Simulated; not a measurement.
Crystal: ZnCo3C.

```
CELL_PARAMETERS angstrom
3.72695 0.00000 0.00000
0.00000 3.72695 0.00000
0.00000 0.00000 3.72695
ATOMIC_POSITIONS crystal
Zn 0.00000 0.00000 0.00000
Co 0.50000 0.00000 0.50000
Co 0.50000 0.50000 0.00000
Co 0.00000 0.50000 0.50000
C 0.50000 0.50000 0.50000
```

The cell comes from a database or a generator and needn't be the stable form of this composition.

Base run:

```yaml
Program: an electronic-structure code
Functional: PBE
Potentials_or_basis: built-in PAW
Cutoff: "420 eV (not typed: the program's choice for these potentials)"
k_mesh: 6 × 6 × 6
Occupations: fermi-dirac, width 0.05 eV
Spin: collinear spin, ferromagnetic start
Starting_moments: "[0.0, 2.5, 2.5, 2.5, 0.0] μB"
Fixed_moment: 7.5 μB
```

Its results: pressure 31.1 GPa; site moments Zn +0.18; Co +2.04; C +0.27 μB.

Task: The run is repeated on the same cell with these changes: fixed moment from 7.5 μB to 12 μB; moments at the start from [0.0, 2.5, 2.5, 2.5, 0.0] to [0.0, 4.0, 4.0, 4.0, 0.0]. What comes out?

Result: Pressure 70.4 GPa; site moments Zn +0.66; Co +2.73; C +0.74 μB.

Caveats: the pressure on the cell as given is tens of GPa; the total moment is fixed, so each spin has its own Fermi level; the thresholds are loose for stress.

Cost: two timed runs behind this (PBE single point; inputs of 5 atoms) needed 3.6 s of wall time each, on 2 threads of Intel Xeon Platinum 8259CL (Skylake/Cascade Lake). Launch command: `dft run input.yaml --threads 2 --pin off --max-ram 5632MiB --backend cpu --events-out ev --progress --plain --runs-dir out`. The hosts were shared with other jobs. The program was a development build.
